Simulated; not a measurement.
## CdTe: the change of largest V_zz and pressure with volume scale

Results calculated with an electronic-structure code, not measured. Periodic Kohn-Sham DFT of a crystal at fixed atoms, scaled to volume_scale times the given cell; pressure positive in compression, energy less spherical unpolarised free atoms, largest_vzz the field gradient of largest size among the nuclei.

The cell before it is scaled or strained (space group Cmcm, No. 63):
```
cell vectors (Å)
   3.0653    -3.0946     0.0000
   3.0653     3.0946     0.0000
   0.0000     0.0000     6.0907
atoms (fractions of the cell vectors)
Cd  0.27703  0.72297  0.75000
Cd  0.72297  0.27703  0.25000
Te  0.76614  0.23386  0.75000
Te  0.23386  0.76614  0.25000
```

Settings of every row: method all-electron PAW; functional PBE; relativity scalar; k mesh 9x9x6; filling fermi-dirac; smearing width 0.05 eV; nucleus gaussian.

Atom start moment: 0 on all atoms.

Limits: field gradient without spin-orbit coupling on heavy atoms; no gap: field gradients move with the k mesh; no spin-orbit coupling on heavy atoms; the cell comes from a prototype or a list of computed structures and needn't be the stable phase.

| row | volume scale | V (Å³/atom) | largest V_zz (1e21 V/m^2) | pressure (GPa) |
| --- | --- | --- | --- | --- |
| 1 | 0.94 | 27.155 | -0.861 | 3.009 |
| 2 | 0.96 | 27.732 | -0.895 | 1.788 |
| 3 | 0.98 | 28.31 | -0.925 | 0.706 |
| 4 | 0.99 | 28.599 | -0.94 | 0.211 |
| 5 | 1.01 | 29.177 | ? | ? |
| 6 | 1.02 | 29.466 | -0.981 | -1.107 |
| 7 | 1.04 | 30.043 | -1.007 | -1.861 |
| 8 | 1.06 | 30.621 | -1.032 | -2.527 |

Question: what largest V_zz and pressure should row 5 give?

Worked fit of largest V_zz. Take t = volume scale − 1. The shown rows have t = -0.06, -0.04, -0.02, -0.01, 0.02, 0.04, 0.06. Least squares give largest V_zz = −0.9541 − 1.416 × t + 2.1 × t² 1e21 V/m^2; a straight line predicts inner rows, each left out in turn, worse (root mean square 0.0026 against 0.00072 1e21 V/m^2). The rows lie off it by 0.001, -0.001, 0.000, 0.000, 0.001, 0.000, -0.001. The withheld row has t = 0.01, so the fit gives −0.9541 − 1.416 × (0.01) + 2.1 × (0.01)² = -0.968 1e21 V/m^2.

The calculation gave -0.968 1e21 V/m^2. The fit meets it to the printed digit.

Worked fit of pressure. Take u = (V_r/V)^(2/3) − 1 with V_r = 28.599 Å³ an atom, which is twice the finite (Eulerian) strain; such expansions in the strain, on which the Birch-Murnaghan equation of state is built, carry the rest volume and the bulk modulus. The shown rows have u = 0.03514, 0.02074, 0.00679, 0, -0.01971, -0.03231, -0.04452. Least squares give pressure = 0.2105 + 71.277 × u + 229.67 × u² + 224 × u³ GPa; a parabola predicts inner rows, each left out in turn, worse (root mean square 0.0041 against 0.0016 GPa). The rows lie off it by 0.001, -0.002, 0.001, 0.001, 0.000, -0.001, 0.000. The pressure vanishes at u = -0.0030, or V = 28.73 Å³ an atom, and there the bulk modulus at fixed shape and fractions is B = −V dP/dV = (2/3)(1 + u) dP/du = 46.5 GPa. Letting shape and atoms relax would as a rule lower it, by much in layered, chain or molecular crystals. The withheld row has u = -0.01325, so the fit gives 0.2105 + 71.277 × (-0.01325) + 229.67 × (-0.01325)² + 224 × (-0.01325)³ = -0.694 GPa.

The calculation gave -0.694 GPa. The fit meets it to the printed digit.

Run times: 8 timed runs behind this (inputs of 4 atoms) took 13 to 16 s of wall time each (median 15 s), on one thread of Intel Xeon 6975P-C (Granite Rapids). Launch command: `dft run input.yaml --threads 1 --pin off --max-ram 4096MiB --backend cpu --events-out ev --progress --plain --runs-dir out`. The hosts were shared, and the program was a development build.
